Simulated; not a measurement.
Crystal: LuAs.

```
Lu As
1.0
     0.00000    2.83819    2.83819
     2.83819    0.00000    2.83819
     2.83819    2.83819    0.00000
Lu As
1 1
Direct
  0.50000 0.50000 0.50000
  0.00000 0.00000 0.00000
```

The cell is a database's computed one.

Base run:

```yaml
Program: an electronic-structure code
Functional: HSE06
Potentials_or_basis: all-electron PAW datasets made for the crystal
Cutoff: 380 eV (chosen from the basis error)
k_mesh: 6 × 6 × 6
Occupations: fermi-dirac, width 0.05 eV
Spin: no spin polarisation
```

Its results: band gap on the k mesh none (metal or under the smearing width); pressure 1.2 GPa.

Task: The run is repeated on the same cell with these changes: functional from HSE06 to PBEsol; cutoff from 380 eV (chosen from the basis error) to 340 eV (chosen from the basis error). What comes out?

Result: Band gap on the k mesh none (metal or under the smearing width); pressure -2.7 GPa.

Caveats: the k mesh is thin for a metal, which can move the energy by tens of meV per atom.

The runs don't all hold the same shells in valence.

Wall times with 2 atoms in the input: PBEsol single point, 4 s; HSE06 single point, 6.2 min. They ran on 2 threads of Arm Neoverse V1. The times give a sense of scale, and aren't a controlled comparison. The hosts were shared with other jobs. The program was a development build.
